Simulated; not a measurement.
## TlF: energy along a strain

TlF, I4/mmm, a = 3.771 Å, c = 6.115 Å (as given, not relaxed at this level: -2.2 GPa). The structure is a COD entry; whether it is the stable form wasn't checked. The program: LDA, PAW, 420 eV, Γ-centred 10×10×10 mesh on 2 atoms, Gaussian smearing 0.05 eV; no spin polarisation. Cell vectors (Å): -1.885 1.885 3.058; 1.885 -1.885 3.058; 1.885 1.885 -3.058. The cell is strained by x per cent times the pattern (0 0 1 0 0 0) in the order xx yy zz yz xz xy (engineering shears), with fractional coordinates held. y is the free energy over the start, V0 = 21.739 Å³/atom. Points with a strain past 8.5 % were computed too (3) and aren't used here.

| x (%) | y (meV/atom) |
| --- | --- |
| -7.50 | ? |
| -5.00 | -26.66 |
| -2.50 | -14.15 |
| 0.00 | 0.00 |
| 2.50 | 14.83 |
| 5.00 | 29.73 |
| 7.50 | 44.29 |

Task: Fit y = c1 x + c2 x² + c3 x³ to the other rows, get the stiffness along the pattern, and predict the missing energy.

Result: Least squares on the rows shown. y = 5.8158 x + 0.061927 x² − 0.0067182 x³. The clamped-ion stiffness p·C·p = 2 × 0.6193 eV × 160.2 / 21.739 Å³ = 9.1 GPa, which is C33 in these axes (second derivative at the start, which stands under stress). With a term in x⁴ added, the coefficient of x² becomes 0.05369, 13 % less, which shows how far this figure hangs on the form. At x = -7.50 the fit asked for gives -37.30 meV/atom. The run gave -36.37 meV/atom, so the fit is 0.93 meV/atom too low, 1.2 % of the span of the series, against an rms of 0.06 meV/atom on the fitted rows. The row lies outside the fitted range. With a term in x⁴ added, a fit to the same known rows predicts -36.33 meV/atom, so most of the miss is curvature that the known rows already hold.

Spin–orbit coupling is left out, which can shift energies with elements as heavy as these.

Run times: 10 of the runs behind this (LDA single point; inputs of 2 atoms) took 2.5 to 3.7 s of wall time each (median 2.9 s), on one thread of Arm Neoverse V2. Launch command: `dft run input.yaml --threads 1 --pin off --max-ram 2560MiB --backend cpu --events-out ev --progress --plain --runs-dir out`. The hosts were shared, and the program was a development build.
